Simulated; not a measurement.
NiS:

```xyz
4
Lattice="3.4250 0.0000 0.0000 -1.7125 2.9661 0.0000 0.0000 0.0000 5.3400" Properties=species:S:1:pos:R:3 pbc="T T T"
Ni    0.0000    0.0000    2.6700
Ni    0.0000    0.0000    0.0000
S     1.7125    0.9887    4.0050
S     0.0000    1.9774    1.3350
```

Alike in all runs: program unnamed; functional PBE; potentials or basis built-in PAW; cutoff 420 eV (not typed: the program's choice for these potentials); k mesh 8 × 8 × 4; occupations fermi-dirac, width 0.05 eV.

The same cell was started in several ways:

```csv
start,free energy over the lowest (meV/atom),net moment (μB),site or absolute moments (μB),gap
"collinear spin, ferromagnetic start of up to 2 μB; fixed moment 4",304.8,4.00,Ni +1.35; S +0.48,-
"collinear spin, ferromagnetic start of up to 1 μB; fixed moment 2",68.7,2.00,Ni +0.73; S +0.20,-
"collinear spin, program default start; fixed moment 0",0.0,0.00,-,-
"collinear spin, ferromagnetic start of up to 0.25 μB; fixed moment 0.5",4.9,0.50,Ni +0.19; S +0.04,-
"collinear spin, ferromagnetic start of up to 1.25 μB; fixed moment 2.5",108.5,2.50,Ni +0.90; S +0.26,-
"collinear spin, ferromagnetic start of up to 1.5 μB; fixed moment 3",159.3,3.00,Ni +1.06; S +0.32,-
"collinear spin, ferromagnetic start of up to 0.5 μB; fixed moment 1",17.6,1.00,Ni +0.38; S +0.09,-
"collinear spin, ferromagnetic start of up to 0.75 μB; fixed moment 1.5",38.3,1.50,Ni +0.56; S +0.14,-
```

All polarised runs hold their moment fixed, so the table maps the energy against it. A still lower state may exist.

Caveats: the total moment is fixed, so each spin has its own Fermi level.

Run times: 8 timed runs behind this (PBE single point; inputs of 4 atoms) needed 3.2 to 8.2 s of wall time each (median 5.9 s), on 2 threads of Intel Xeon Platinum 8375C (Ice Lake). Launch command: `dft run input.yaml --threads 2 --pin off --max-ram 5632MiB --backend cpu --events-out ev --progress --plain --runs-dir out`. The hosts were shared with other jobs. The program was a development build.
